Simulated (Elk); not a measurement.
**Core-level binding energy of P in LaP**

```
CELL_PARAMETERS angstrom
0.00000 3.01250 3.01250
3.01250 0.00000 3.01250
3.01250 3.01250 0.00000
ATOMIC_POSITIONS crystal
La 0.00000 0.00000 0.00000
P 0.50000 0.50000 0.50000
```

The cell is entry 1538844 of the Crystallography Open Database, unrelaxed.

Computed with Elk 11.2.3 (with local patches); functional PBEsol, scalar-relativistic. Settings: a Γ-centred 7×7×7 k mesh, Fermi–Dirac smearing of 0.082 eV, R·Kmax = 7, lmax = 8, sphere radii La 3.02, P 2.37 bohr, no spin polarisation. Methods: all-electron APW+lo with Dirac cores.

Spin–orbit coupling is left out of the bands (the Dirac cores keep it), which matters for the heavy atoms. Elk's basis wasn't converged run by run.

Part or all of an electron is taken from a core state of atom 2 (P) and put into the lowest empty bands, so the cell stays neutral. The hole repeats at 4.3 Å and is shared by both spins, which makes its energy higher than that of a spin-polarised hole, most of all for deep s shells.

```csv
hole,ground-state level below the Fermi level (eV),ΔE per electron (eV),level below the new Fermi level (eV),valence charge drawn into the sphere (e)
0.50 in 1s,2072.59,2111.80,2150.66,?
1.00 in 1s,2072.59,2150.46,2227.36,1.183
```

**Question.** Fill in "valence charge drawn into the sphere (e)" for the row "0.50 in 1s".

**Answer.** 0.597.

**Question.** Which two entries should agree by Slater's transition-state argument, and do they?

**Answer.** The level at half a hole and the energy of the whole hole: 2150.66 against 2150.46 eV, a difference of 0.20 eV. The whole hole costs 77.9 eV more than the depth of the ground-state level.

**Question.** Replace the atom by S (the equivalent core). How alike is the screening?

**Answer.** The sphere gains 1.193 e over the ground state, against 1.183 e of valence charge with the whole hole.

The p density of states in the atom's sphere (states/eV, from each run's Fermi level), which dipole absorption from the hole's shell reaches:

```
E (eV)  ground state  whole hole    Z+1
  -1.0         1.600       0.018  0.018
  -0.5         0.632       0.041  0.042
   0.0         0.074       0.069  0.070
   0.5         0.020       0.044  0.044
   1.0         0.054       0.052  0.053
   1.5         0.095       0.069  0.072
   2.0         0.083       0.165  0.165
   2.5         0.045       0.263  0.268
   3.0         0.050       0.226  0.233
   3.5         0.095       0.185  0.192
   4.0         0.149       0.151  0.149
   4.5         0.239       0.120  0.119
   5.0         0.248       0.121  0.119
   5.5         0.217       0.190  0.188
   6.0         0.192       0.206  0.214
   6.5         0.143       0.086  0.084
   7.0         0.121       0.220  0.218
   7.5         0.113       0.151  0.159
   8.0         0.240       0.070  0.072
   8.5         0.157       0.085  0.086
   9.0         0.090       0.110  0.111
   9.5         0.346       0.075  0.079
```

Run times: 4 timed runs behind this (inputs of 2 atoms) needed 12 s of wall time each, on one thread of Arm Neoverse V1. Launch command: `OMP_NUM_THREADS=1 elk`. The hosts were shared, so the times are rough.
